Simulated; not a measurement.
**Sn2Ir: single point with PBE**

Sn2Ir:

```
Ir Sn
1.0
     0.00000    3.16900    3.16900
     3.16900    0.00000    3.16900
     3.16900    3.16900    0.00000
Ir Sn
1 2
Direct
  0.00000 0.00000 0.00000
  0.75000 0.75000 0.75000
  0.25000 0.25000 0.25000
```

```json
{
  "Program": "unnamed code",
  "Task": "single point",
  "Functional": "PBE",
  "Potentials or basis": "built-in PAW",
  "Cutoff": "420 eV (not typed: the program's choice for these potentials)",
  "k mesh": "7 × 7 × 7",
  "Occupations": "gaussian, width 0.012 eV",
  "Spin": "no spin polarisation"
}
```

```json
{"Pressure": "5.2 GPa", "Band gap on the k mesh": "none (metal or under the smearing width)"}
```

Levels at points of the mesh, in eV from the Fermi level:
```
           k point  band 20  band 21  band 22  band 23  band 24  band 25  band 26  band 27
(0.00, 0.00, 0.00)    -2.12    -2.12     3.66     3.66     3.66     3.98     3.98     3.98
```

It took 1.6 s on 2 threads of Arm Neoverse V1, on a shared host, peak memory 0.34 GiB.

The run has no spin-orbit coupling, so splittings on Ir are missing.
